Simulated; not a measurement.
SnSO₄: field gradients at two levels of theory

Cell: a structure deposited in the COD, ions relaxed with PBE at fixed cell.

Space group Pnma (No. 62); a = 8.7990, b = 5.3190, c = 7.1150 Å.

```
site  Wyckoff  site symmetry       x       y       z
  Sn       4c            .m.  0.2144  0.2500  0.2159
   S       4c            .m.  0.0724  0.2500  0.6826
  O9       4c            .m.  0.9192  0.2500  0.6002
 O13       4c            .m.  0.1981  0.2500  0.5385
 O17       8d              1  0.0937  0.0200  0.8033
```

One atom of each set is listed.

First run. Computed with an electronic-structure code: DFT, PBE, plane waves and PAW, scalar-relativistic, 420 eV cutoff, Γ-centred 3×5×4 k-points, Fermi–Dirac smearing 0.02 eV.

| site | V_zz (10²¹ V/m²) | η |
| --- | --- | --- |
| Sn | -13.49 | 0.02 |
| S | -1.80 | 0.67 |
| O9 | 13.16 | 0.08 |
| O13 | 13.99 | 0.18 |
| O17 | 13.29 | 0.28 |

Second run. The same atoms and settings, except that the functional is r2SCAN and the cutoff is 500 eV.

(1) Given the first result, estimate the second.

Results:

(1) 

| site | V_zz | η | change of V_zz |
| --- | --- | --- | --- |
| Sn | -14.42 | 0.02 | -0.93 |
| S | -1.91 | 0.71 | -0.11 |
| O9 | 13.59 | 0.08 | +0.43 |
| O13 | 14.49 | 0.18 | +0.50 |
| O17 | 13.81 | 0.27 | +0.52 |

The largest change of V_zz is on Sn, from -13.49 to -14.42. In per cent, |V_zz| changes by +7 on Sn, +6 on S, +3 to +4 on O (all sites that start above 0.5). Isomer shifts (Sn against SnO₂, from the density at the nucleus and a line fitted to measured compounds for each functional; the lines scatter by about 0.1 mm/s, so smaller changes between functionals mean little): Sn 4.18 → 4.17 mm/s.

Without spin–orbit coupling (the program notes it for Sn) the gradients can shift by some per cent, and by up to a factor of two, as the program warns.
For the second run: The largest force is 0.7 eV/Å, so the atoms aren't at the calculated equilibrium and relaxing them would move these values. With these PAW files V_zz is typically within 2 to 3 % of all-electron values, but misses above 10 % occur on Sn.

Run times: of two timed runs behind this (inputs of 24 atoms), the shorter needed 2.3 min of wall time and the longer 4.6 min, on one thread of Arm Neoverse V2. Launch command: `dft run input.yaml --threads 1 --pin off --max-ram 3072MiB --backend cpu --events-out ev --progress --plain --runs-dir out`. The hosts were shared, so the times are rough. The program was a development build.
